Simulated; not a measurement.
HgF2 (P4_2/mnm) from a database structure, relaxed with r2SCAN+rVV10, was run in a plane-wave code under altered settings. All numbers are computed, without spin polarisation but where a row says otherwise.

```yaml
crystal:
  lattice:
    - [4.91721, 0.00000, 0.00000]
    - [0.00000, 4.91721, 0.00000]
    - [0.00000, 0.00000, 4.04441]
  atoms:
    - { symbol: Hg, position: [0.00000, 0.00000, 0.00000] }
    - { symbol: Hg, position: [0.50000, 0.50000, 0.50000] }
    - { symbol: F, position: [0.30080, 0.30080, 0.00000] }
    - { symbol: F, position: [0.69920, 0.69920, 0.00000] }
    - { symbol: F, position: [0.80080, 0.19920, 0.50000] }
    - { symbol: F, position: [0.19920, 0.80080, 0.50000] }
```

The base run's other keys:
```yaml
kpoints:
  mp_grid: { grid: [2, 2, 4] }
hamiltonian:
  xc: hse06
scf:
  occupations: { method: fixed }
  n_extra_bands: 5
```

It takes 16 iterations with 1937 plane waves at 420 eV and 9 k points, and leaves a mean stress of +2.30 GPa. The gap over this mesh is 2.758 eV. It ran on 4 threads of Arm Neoverse N1, on a shared host.

Outcomes, with energy and stress as changes against the base:
```tsv
setting	outcome	ΔF (meV/atom)	Δ mean stress (GPa)	gap on the mesh (eV)	iterations	wall time
PBE hybrid, exx coeff 0.4, omega 0.2078 1/Å	converged	–	-1.4	3.818	20	23 s
scf.exx.q_mesh: [3, 3, 3]	refused	–	–	–	–	1.5 s
basis.ecutwfc: 900	converged	-6.9	0.0	2.758	16	64 s
```
A dash marks a value that wasn't obtained or can't be compared. Stress is positive in compression. The base took 18 s. The base's mesh is coarse for a hybrid, so its own values aren't converged.

- PBE hybrid, exx coeff 0.4, omega 0.2078 1/Å. That is 40 % exact exchange, screened with ω = 0.2078 1/Å, against HSE06's 25 % screened at 0.208 1/Å. The mean stress moves by -1.4 GPa and the gap on the mesh by +1.060 eV (to 3.818). Totals of different functionals aren't comparable. The program warns that on this mesh the truncation of the exchange isn't bounded, so part of the change can be an error of the mesh.
- scf.exx.q_mesh: [3, 3, 3]. It is rejected at once. Error: invalid value for `scf.exx.q_mesh`: must divide elementwise kpoints.mp_grid.grid
- basis.ecutwfc: 900. 5963 plane waves in place of 1937. The free energy moves by -6.9 meV an atom, the mean stress by 0.0 GPa and the gap on the mesh by 0.000 eV (to 2.758). The base cutoff was converged to that degree.

Spin-orbit coupling is left out; in compounds of Pb, Bi, Tl or Hg it can lower a gap by up to about 1 eV, split its edges or invert the bands.

The program warns that its thresholds are loose for a hybrid's stress.

The meshes of the hybrids are coarse, so their gaps aren't converged to the digits shown.
